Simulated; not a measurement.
Runs of the program on MgRh. It takes space group Pm-3m (No. 221, cubic). The conventional cell has a = 3.099 Å, b = 3.099 Å, c = 3.099 Å, α = 90.00°, β = 90.00°, γ = 90.00°. Around Rh (site symmetry m-3m) lie 8 Mg at 2.68 Å. Mg (site symmetry m-3m) has 8 Rh at 2.68 Å as nearest neighbours.

```csv
task,level,k mesh,cutoff (eV),smearing,basis error allowed,mesh quality,gap on the mesh (eV),pressure (GPa)
single point,PBE,4 × 4 × 4,199,fermi-dirac 0.06 eV,0.003 eV/atom,coarse,none,1.4
single point,PBE,9 × 9 × 9,227,gaussian 0.02 eV,0.001 eV/atom,not flagged,none,2.6
single point,LDA,9 × 9 × 9,228,gaussian 0.05 eV,0.001 eV/atom,not flagged,none,-6.4
elastic constants,PBE+D4,7 × 7 × 7,245,methfessel-paxton 0.2 eV,0.001 eV/atom,coarse,none,(a)
```

Alike in all rows: potentials or basis all-electron LAPW, scalar-relativistic; no spin polarisation; cell as given.

Task: Fill in the values left out.

Result: (a) -1.4.

Caveats: some runs use coarse meshes; the k mesh is thin for a metal, which can move the energy by tens of meV per atom (some runs); a metal's response needs a denser mesh (some runs); pairwise dispersion overbinds metals, which lowers pressure and volume (some runs).

A k mesh can miss the band edges, and the runs leave out spin-orbit coupling on Rh.

A gap of «none» marks a metal or a gap under the smearing width.

The runs don't all hold the same shells in valence.

Wall time of the runs with 2 atoms in the input: PBE single point (2 runs), 1.9 to 5.7 s each; LDA single point, 5.6 s; PBE+D4 elastic-constant run, 35 s. They ran on one thread of Arm Neoverse V1. Launch command: `dft run input.yaml --threads 1 --pin off --max-ram 3072MiB --backend cpu --events-out ev --progress --plain --runs-dir out`. This isn't a like-for-like benchmark. The hosts were shared, so the times are rough. The program was a development build.
